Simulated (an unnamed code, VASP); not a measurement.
# BaTiO3 (R3m) in two plane-wave programs

Aim: how closely do two programs agree when they are given the same cell, functional and k mesh? The cell is taken from a series of runs on this material, whose earlier steps may have relaxed, scaled, displaced or heated it; both programs get it as it stands.

Calculated with the unnamed code; plane waves, with VASP 6.6.1 beside it; HSE06.

## (1) Set-up

It takes space group R3m (No. 160, trigonal). The conventional cell has a = 5.635 Å, b = 5.635 Å, c = 6.926 Å, α = 90.00°, β = 90.00°, γ = 120.00°. Nearest to Ba lie 12 O at 2.76 to 2.89 Å. Nearest to Ti lie 6 O at 1.88 to 2.12 Å. O has 2 Ti at 1.88 to 2.12 Å and 4 Ba at 2.76 to 2.89 Å nearest. Farther neighbours and most contacts between anions are not listed.

Structure file:

```cif
data_structure
_symmetry_space_group_name_H-M 'P 1'
_symmetry_Int_Tables_number 1
_cell_length_a 3.9893
_cell_length_b 3.9893
_cell_length_c 3.9893
_cell_angle_alpha 89.867
_cell_angle_beta 89.867
_cell_angle_gamma 89.867
_cell_volume 63.49
loop_
_atom_site_label
_atom_site_type_symbol
_atom_site_fract_x
_atom_site_fract_y
_atom_site_fract_z
_atom_site_occupancy
Ba1 Ba 0.00044 0.00044 0.00044 1
Ti2 Ti 0.51145 0.51145 0.51145 1
O3 O 0.48849 0.98223 0.48849 1
O4 O 0.48849 0.48849 0.98223 1
O5 O 0.98223 0.48849 0.48849 1
```

## (2) the unnamed code: single point, HSE06

The unnamed code runs on its PAW soft_1 files.

With cell and atoms fixed, the geometry can't cause a difference; cores, projectors, grids and the points listed under the comparison can.

The input, input.yaml:

```yaml
crystal:
  lattice:
    - [2.8176082258, 1.6267468511, 2.3085877939]
    - [-2.8176082258, 1.6267468511, 2.3085877939]
    - [0.0, -3.2534937517, 2.3085877591]
  atoms:
    - { symbol: Ba, position: [0.000444241, 0.000444241, 0.000444241] }
    - { symbol: Ti, position: [0.5114529022, 0.5114529022, 0.5114529022] }
    - { symbol: O, position: [0.4884884744, 0.9822269081, 0.4884884744] }
    - { symbol: O, position: [0.4884884744, 0.4884884744, 0.9822269081] }
    - { symbol: O, position: [0.9822269081, 0.4884884744, 0.4884884744] }
basis:
  ecutwfc: 420
  xc_grid: 2
hamiltonian:
  xc: hse06
  pseudopotentials: { kind: paw, paw: { folder: soft_1 } }
kpoints:
  mp_grid: { grid: [5, 5, 5] }
scf:
  occupations: { method: fermi_dirac, width: 0.01 }
  max_iter: 150
output:
  forces: true
  stress: true
checkpoint:
  write: "../hse06.run"
  compress: false
  write_wavefunctions: false
  write_every: 100000
```

Launch:

```bash
dft run input.yaml --threads 4 --pin off --max-ram 15073MiB --backend cpu --events-out ev --progress --plain --runs-dir out
```

Numbers of over 12 decimals in the logs are rounded to 6 here.

The program printed:

```text
Warning: output.stress: scf.convergence.dr2_threshold = 1e-7 eV (the SCF's general default) is looser than the 5e-10 eV advised for a printed stress (1e-10 eV for each atom of the cell: 5). What an SCF threshold leaves in a stress goes as its square root, and in the free energy as the threshold itself, and one threshold admits the most on a small cell: [figures from the program's tests cut] Set scf.convergence.dr2_threshold to 5e-10 eV or tighter. The threshold is an SCF's pass mark: one that does not reach it within its budget of iterations ends unconverged, or closes short of it on a stop that the run arms, and scf.convergence.dr2_threshold's page says what that costs each kind of run
Warning: output.stress: scf.exx.energy_threshold = 1e-6 eV is looser than the 5e-8 eV advised for a stress under a hybrid functional (1e-8 eV for each atom of the cell: 5). Every SCF of the exchange loop can meet its threshold on dr2 while the loop round them stops early: no threshold on dr2 bounds what that leaves in the stress. Set scf.exx.energy_threshold to 5e-8 eV or tighter. The threshold is the loop's pass mark: a loop that does not reach it within its budget of cycles ends unconverged, and scf.exx.energy_threshold's page has the law
Engine: dft, aarch64-unknown-linux-gnu
Pseudopotentials: kind: paw
Pseudopotential: Ba, paw, valence charge 10, recommended cutoff 420 eV (normal), soft_1/Ba.paw
Pseudopotential: Ti, paw, valence charge 12, recommended cutoff 420 eV (normal), soft_1/Ti.paw
Pseudopotential: O, paw, valence charge 6, recommended cutoff 420 eV (normal), soft_1/O.paw
Functional definition: HSE06
  parameter a = 0.25
  parameter omega = 0.11/bohr
  exchange = pbe_x - a*pbe_x_sr(omega) + a*exact_x_sr(omega)
  correlation = pbe_c
Crystal: 5 atoms, lattice volume = 63.489 Å³
Basis set: ecut = 420 eV, 1237 PW (Γ), exchange–correlation on 54×54×54 points (8 copies of the dense FFT grid, shifted against one another)
Bands: 25, of which v1, the nominal top of the filled ones, is band 20 counted from 1 (19 counted from 0)
Symmetry: 6 space group operations
Space group: R3m (ITA 160), of the structure as read, at distance tolerance 4.0e-5 Å
k-points: 19 of 125 (time reversal used)
Non-local potential: Ba, projectors of the file, l = 0: 3, l = 1: 2, l = 2: 2, l = 3: 2
Non-local potential: Ti, projectors of the file, l = 0: 3, l = 1: 2, l = 2: 3, l = 3: 1
Non-local potential: O, projectors of the file, l = 0: 2, l = 1: 2, l = 2: 1
PAW form: soft (Blöchl's): semilocal exchange-correlation on the pseudo side does not see the compensation charge
PAW frozen core: Ba, regenerated for the run's functional, and the local potential with it (the file was generated under x = pbe(κ = 0.804, μ = 0.219515), c = pbe(β = 0.066725))
PAW frozen core: Ti, regenerated for the run's functional, and the local potential with it (the file was generated under x = pbe(κ = 0.804, μ = 0.219515), c = pbe(β = 0.066725))
PAW frozen core: O, regenerated for the run's functional, and the local potential with it (the file was generated under x = pbe(κ = 0.804, μ = 0.219515), c = pbe(β = 0.066725))
PAW one-centre angular grid: Ba, 194 points (default); XC on 64 Gauss nodes
PAW one-centre angular grid: Ti, 590 points (default); XC on 64 Gauss nodes
PAW one-centre angular grid: O, 110 points (default); XC on 96 Gauss nodes
Initial density: superposition of atomic densities (chi_scale 0.1, normalization cell, long waves kept (reshape's long-wave potential 0.00 eV rms))
Initial wavefunctions: pseudopotential atomic-orbital guess
Functional: x = pbe(κ = 0.804, μ = 0.219515), c = pbe(β = 0.066725), warm-up for x = pbe(κ = 0.804, μ = 0.219515) + 0.25 (exact − pbe) at short range (hse, ω = 0.207870 Å⁻¹), c = pbe(β = 0.066725); HSE06 as pw.x's `hse` composes it (authors' and Libxc's form: `xc: wpbeh`)
SCF iter   1: F=—  HF=-10159.858812 eV  |F-HF|=—  |Δ(HF+E_count)|=         —  Δρ=4.70e-2  dr2=1.53e0  ethr=1.00e-1  ⟨swp⟩=4.7  Hψ=1337  notcnv=0
preconditioner: auto → none  [insulator: Δε(μ)=2.880 eV  Ē_g=13.047 eV  σ=0.010 eV  W_gap=1.00  n_scr=18 (ndim 8)  ℏωp=26.4 eV  f_vac=0.000  D(μ)=0.00/eV (n_scr^D=0)]
SCF iter   2: F=—  HF=-10159.708898 eV  |F-HF|=—  |Δ(HF+E_count)|=   1.50e-1  Δρ=2.37e-2  dr2=3.88e-1  ethr=3.83e-3  ⟨swp⟩=5.2  Hψ=1370  notcnv=0  defer=18
iter 3 solved again at ethr=7.52e-5 eV; its pass at ethr=9.70e-4 eV (dr2=3.01e-2 eV) is discarded
SCF iter   3: F=—  HF=-10159.743174 eV  |F-HF|=—  |Δ(HF+E_count)|=   3.43e-2  Δρ=8.38e-3  dr2=2.95e-2  ethr=7.52e-5  ⟨swp⟩=5.4  Hψ=2303  notcnv=0  defer=17
SCF iter   4: F=—  HF=-10159.745777 eV  |F-HF|=—  |Δ(HF+E_count)|=   2.60e-3  Δρ=1.67e-3  dr2=1.44e-3  ethr=7.38e-5  ⟨swp⟩=5.2  Hψ=1361  notcnv=0  defer=19
SCF iter   5: F=-10159.745857 eV  HF=-10159.745900 eV  |F-HF|=4.32e-5  |Δ(HF+E_count)|=   1.24e-4  Δρ=2.87e-4  dr2=6.24e-5  ethr=3.60e-6  ⟨swp⟩=4.2  Hψ=1304  notcnv=0  defer=18
SCF 1 stopped early in 5 iterations: F = -10159.745857 eV  dr2 = 6.24e-5
  greatest PAW one-centre occupation: 0.999 electrons in one spin orbital (limit 2), on the Ti atom at site 1 (counted from 0), in its partial waves of l = 0
Initial density: handed on by an earlier stage of this run
Initial wavefunctions: those handed on with the density
Functional: x = pbe(κ = 0.804, μ = 0.219515) + 0.25 (exact − pbe) at short range (hse, ω = 0.207870 Å⁻¹), c = pbe(β = 0.066725); HSE06 as pw.x's `hse` composes it (authors' and Libxc's form: `xc: wpbeh`)
Exchange kernel: α = 0.2500, screened, ω = 0.2079 Å⁻¹, Wigner–Seitz truncation, v(0) = 1045.2881 eV·Å³, q-mesh 5×5×5, nearest image of the exchange supercell L = 19.95 Å, pair-density grid 20×20×20, without the augmentation charges, whose exchange is taken in its separable form by FFT convolution over the k-point mesh (sized by the pseudopotential files, 27×27×27 at the most), smooth part of the exact exchange by density-matrix convolution
Frozen-core exchange: fock
SCF iter   1: F=—  HF=-10163.833170 eV  |F-HF|=—  |Δ(HF+E_count)|=         —  Δρ=2.86e-2  dr2=7.88e-1  ethr=1.56e-6  ⟨swp⟩=11.3  Hψ=2698  notcnv=0
preconditioner: auto → none  [insulator: Δε(μ)=4.722 eV  Ē_g=15.048 eV  σ=0.010 eV  W_gap=1.00  n_scr=18 (ndim 8)  ℏωp=26.4 eV  f_vac=0.000  D(μ)=0.00/eV (n_scr^D=0)]
SCF iter   2: F=—  HF=-10163.750716 eV  |F-HF|=—  |Δ(HF+E_count)|=   8.25e-2  Δρ=3.00e-2  dr2=6.36e-1  ethr=1.56e-6  ⟨swp⟩=7.6  Hψ=2413  notcnv=0  defer=52
SCF iter   3: F=—  HF=-10163.650365 eV  |F-HF|=—  |Δ(HF+E_count)|=   1.00e-1  Δρ=1.09e-2  dr2=7.33e-2  ethr=1.56e-6  ⟨swp⟩=5.1  Hψ=2120  notcnv=0  defer=1
SCF iter   4: F=—  HF=-10163.658492 eV  |F-HF|=—  |Δ(HF+E_count)|=   8.13e-3  Δρ=3.66e-3  dr2=5.54e-3  ethr=1.56e-6  ⟨swp⟩=5.0  Hψ=1757  notcnv=0  defer=1
SCF iter   5: F=—  HF=-10163.657412 eV  |F-HF|=—  |Δ(HF+E_count)|=   1.08e-3  Δρ=1.36e-3  dr2=1.70e-3  ethr=1.56e-6  ⟨swp⟩=3.9  Hψ=1363  notcnv=0
SCF iter   6: F=—  HF=-10163.662226 eV  |F-HF|=—  |Δ(HF+E_count)|=   4.81e-3  Δρ=2.01e-3  dr2=3.06e-3  ethr=1.56e-6  ⟨swp⟩=4.4  Hψ=1579  notcnv=0
SCF iter   7: F=—  HF=-10163.661582 eV  |F-HF|=—  |Δ(HF+E_count)|=   6.44e-4  Δρ=3.39e-4  dr2=1.36e-4  ethr=1.56e-6  ⟨swp⟩=3.4  Hψ=1288  notcnv=0
SCF iter   8: F=—  HF=-10163.661739 eV  |F-HF|=—  |Δ(HF+E_count)|=   1.57e-4  Δρ=5.04e-4  dr2=1.76e-4  ethr=2.23e-7  ⟨swp⟩=3.6  Hψ=1061  notcnv=0  defer=4
SCF iter   9: F=-10163.661724 eV  HF=-10163.661701 eV  |F-HF|=2.34e-5  |Δ(HF+E_count)|=   3.79e-5  Δρ=4.37e-5  dr2=1.54e-6  ethr=2.23e-7  ⟨swp⟩=3.2  Hψ=1155  notcnv=0
SCF 2 stopped early in 9 iterations: F = -10163.661724 eV  dr2 = 1.54e-6
  Residual-converged pass: ⟨swp⟩=4.0  Hψ=1406  notcnv=0  max |occ|·‖R‖ = 6.4e-6 eV (tolerance 6.7e-6 eV)  dr2=1.43e-6  dr2_onsite=7.73e-8  max |Δocc| = 0.0e0
hybrid outer 1: dexx = +2.882e-2 eV, tail = 9.30e-5 eV
Exchange kernel: α = 0.2500, screened, ω = 0.2079 Å⁻¹, Wigner–Seitz truncation, v(0) = 1045.2881 eV·Å³, q-mesh 5×5×5, nearest image of the exchange supercell L = 19.95 Å, pair-density grid 20×20×20, without the augmentation charges, whose exchange is taken in its separable form by FFT convolution over the k-point mesh (sized by the pseudopotential files, 27×27×27 at the most), smooth part of the exact exchange by density-matrix convolution
Frozen-core exchange: fock
SCF iter   1: F=—  HF=-10163.660962 eV  |F-HF|=—  |Δ(HF+E_count)|=         —  Δρ=9.48e-5  dr2=3.54e-6  ethr=1.16e-6  ⟨swp⟩=4.1  Hψ=1083  notcnv=0
preconditioner: auto → none  [insulator: Δε(μ)=3.936 eV  Ē_g=14.305 eV  σ=0.010 eV  W_gap=1.00  n_scr=18 (ndim 8)  ℏωp=26.4 eV  f_vac=0.000  D(μ)=0.00/eV (n_scr^D=0)]
SCF iter   2: F=—  HF=-10163.660963 eV  |F-HF|=—  |Δ(HF+E_count)|=   4.30e-7  Δρ=3.55e-5  dr2=6.29e-7  ethr=6.24e-9  ⟨swp⟩=4.1  Hψ=1353  notcnv=0
SCF iter   3: F=—  HF=-10163.660966 eV  |F-HF|=—  |Δ(HF+E_count)|=   2.77e-6  Δρ=2.07e-5  dr2=2.03e-7  ethr=6.51e-10  ⟨swp⟩=4.1  Hψ=1401  notcnv=0
SCF iter   4: F=—  HF=-10163.660965 eV  |F-HF|=—  |Δ(HF+E_count)|=   5.29e-8  Δρ=4.03e-6  dr2=7.71e-9  ethr=4.70e-10  ⟨swp⟩=3.1  Hψ=950  notcnv=0
SCF iter   5: F=-10163.660966 eV  HF=-10163.660966 eV  |F-HF|=1.29e-9  |Δ(HF+E_count)|=   3.90e-8  Δρ=2.22e-6  dr2=1.54e-9  ethr=9.19e-12  ⟨swp⟩=4.5  Hψ=1676  notcnv=0  defer=1
SCF 3 converged in 5 iterations: F = -10163.660966 eV  dr2 = 1.54e-9
  Residual-converged pass: ⟨swp⟩=3.0  Hψ=1039  notcnv=0  max |occ|·‖R‖ = 6.0e-7 eV (tolerance 7.0e-7 eV)  dr2=1.54e-9  dr2_onsite=4.13e-10  max |Δocc| = 0.0e0
hybrid outer 2: dexx = +2.494e-6 eV, tail = 6.38e-8 eV, Δε = 4.23e-3 eV (about 1.16e-4 eV left of the loop's levels), ΔF = 3.80e-3 eV/Å (tail 8.99e-4)
hybrid SCF converged: 2 outer / 14 inner (+5 warm-up), last move |dexx| = 2.49e-6 eV, tail = 6.38e-8 eV
Stability not checked: this state was not tested for a lower state beside it, because the functional holds exact exchange (a hybrid, or Hartree-Fock), whose exchange loop this test does not read (fock_operator; see scf.lower_state_search)
Free energy (F): -10163.660965 eV
Frozen-core exchange: fock
Harris-Foulkes:  -10163.660965 eV  (|F-HF|=1.29e-9)
Internal energy: -10163.660965 eV  (E = F + TS)
E sigma→0 (E₀):  -10163.660965 eV
Fermi energy:    11.178309 eV
--- Per-component energies (eV) ---
  E_band       = -217.863189
  E_kinetic    = 951.232031
  E_local      = -2166.820720  (includes V_loc(G=0)·N_el)
  E_nonlocal   = 300.732590
  E_hartree    = 834.017311
  E_xc         = -428.029643
  E_vxc        = -442.074298  (∫ρ·V_xc dr)
  E_exx        = -117.234123  (= α·E_x^exact, valence–valence)
  E_paw        = -6714.681746  (= ΣΔE_a)
  E_vpaw       = -294.502501  (= ΣTr[D̂ρ^β])
  E_aug_tail   = 0.002175  (compensation charges beyond the density's cutoff)
  E_ewald      = -2822.478691
  E_core_change = -0.400148  (= ΣΔE_core)
  E_smearing   = -0.000000  (= −TS)
  E_closure    = -0.000000  (closes the sum)
  Σ components = -10163.660965   (vs F -10163.660965, Δ=0.00e0)
--- Forces (eV/Å), atoms counted from 1 ---
  atom   1  Ba     0.00000000     0.00000000    -0.01329012
  atom   2  Ti     0.00000000    -0.00000000     0.18050091
  atom   3  O      0.14176930    -0.08185054    -0.05555324
  atom   4  O     -0.00000000     0.16370109    -0.05555324
  atom   5  O     -0.14176930    -0.08185054    -0.05555324
  max |Σ_I F_I| component: 5.51e-4 eV/Å
--- Stress (GPa, compression-positive) ---
        0.914090       0.000000       0.000000
       -0.000000       0.914090      -0.000000
        0.000000      -0.000000       1.248411
  P = ⅓ Tr σ = 1.0255 GPa (10.255 kbar)
--- Band table (eV; the first three rows and the last of 19) ---
  k-point 0: bands = [... 16 lower, 8.1452, 8.9280, 9.0268, 9.0268, 13.1440, 13.1440]
  k-point 1: bands = [... 16 lower, 7.9061, 8.2881, 8.8268, 8.8457, 13.2145, 13.7010]
  k-point 2: bands = [... 16 lower, 7.5684, 7.6742, 8.4573, 8.5392, 13.3052, 14.6143]
  k-point 18: bands = [... 16 lower, 6.9098, 9.0673, 9.0825, 9.1900, 15.2466, 15.4022]
  guard bands above this table: 3 of the run's 25 bands. The solve was not asked for them (output.publish_guard_bands: true or output.eigenvalues: true publishes all)
```

Run time: 27 s. Hardware: 4 threads of Arm Neoverse V1, shared host; peak memory 2 GiB.

In the SCF lines HF is the Harris–Foulkes energy and dr2 the Hartree energy of the density residual, in eV; the loop may stop once dr2 is under the threshold and the program's other checks hold. Hψ counts applications of the Hamiltonian.

The run ends at a pressure of 1.03 GPa, with forces up to 0.18 eV/Å.

[end of part 1 of 2]

[Lines on the potential files, build, host, timing and source positions are cut from VASP's logs without a mark.]

[Logs are printed without paths, hosts, clocks, repeated set-up lines and the standing remarks that a program may print on its own settings, such as how far it seeks lower states.]

[Hosts, paths, dates, database ids (printed as entryN), source tags and the programs' standing remarks are cut or masked in the printed files.]

[VASP runs that did not converge can be left out without a line of their own.]
